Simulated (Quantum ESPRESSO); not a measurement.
Crystal: Li3BrO.

```
Br O Li
1.0
     4.05600    0.00000    0.00000
     0.00000    4.05600    0.00000
     0.00000    0.00000    4.05600
Br O Li
1 1 3
Direct
  0.50000 0.50000 0.50000
  0.00000 0.00000 0.00000
  0.00000 0.00000 0.50000
  0.00000 0.50000 0.00000
  0.50000 0.00000 0.00000
```

- Program: Quantum ESPRESSO 7.5
- Task: single point
- Functional: PBE
- Potentials or basis: SSSP 1.3 efficiency PBE
- Cutoff: 748 eV
- Density cutoff: 5987 eV
- k mesh: 7 × 7 × 7
- Occupations: fermi-dirac, width 0.05 eV
- Spin: no spin polarisation

On this cell: pressure -2.3 GPa; largest force zero by symmetry; band gap on the k mesh 4.10 eV, indirect (least direct gap 4.47 eV).

The same run follows on a disturbed copy (atoms moved at random, drawn with an rms of 0.05 Å):

```
Br O Li
1.0
     4.05600    0.00000    0.00000
     0.00000    4.05600    0.00000
     0.00000    0.00000    4.05600
Br O Li
1 1 3
Direct
  0.50730 0.49985 0.49202
  0.00488 0.98785 0.98811
  0.98707 0.00549 0.50439
  0.00367 0.49454 0.99794
  0.50519 0.99767 0.99941
```

Q: What does the disturbed cell give?

A: The energy moves by +3.4 meV/atom; pressure -2.2 GPa; largest force 0.309 eV/Å; band gap on the k mesh 4.10 eV, indirect (least direct gap 4.45 eV).

Forces in eV/Å, atoms in the order of the input:
```
Br  -0.021 -0.093 -0.022
O   -0.058  0.234  0.193
Li   0.124 -0.104 -0.124
Li   0.024  0.022 -0.019
Li  -0.069 -0.058 -0.028
```

Stress tensor (GPa, compression positive):
```
-2.31  0.03  0.00
 0.03 -2.31 -0.01
 0.00 -0.01 -2.09
```

Caveats: an odd mesh through Γ misses points on the zone boundary, where band edges often lie.

Timing: of two timed runs behind this (PBE single point; inputs of 5 atoms), the shorter took 32 s of wall time and the longer 2.7 min, on one thread of Arm Neoverse V1. Launch command: `OMP_NUM_THREADS=1 pw.x -in pw.in > pw.out`. The hosts were shared with other jobs.
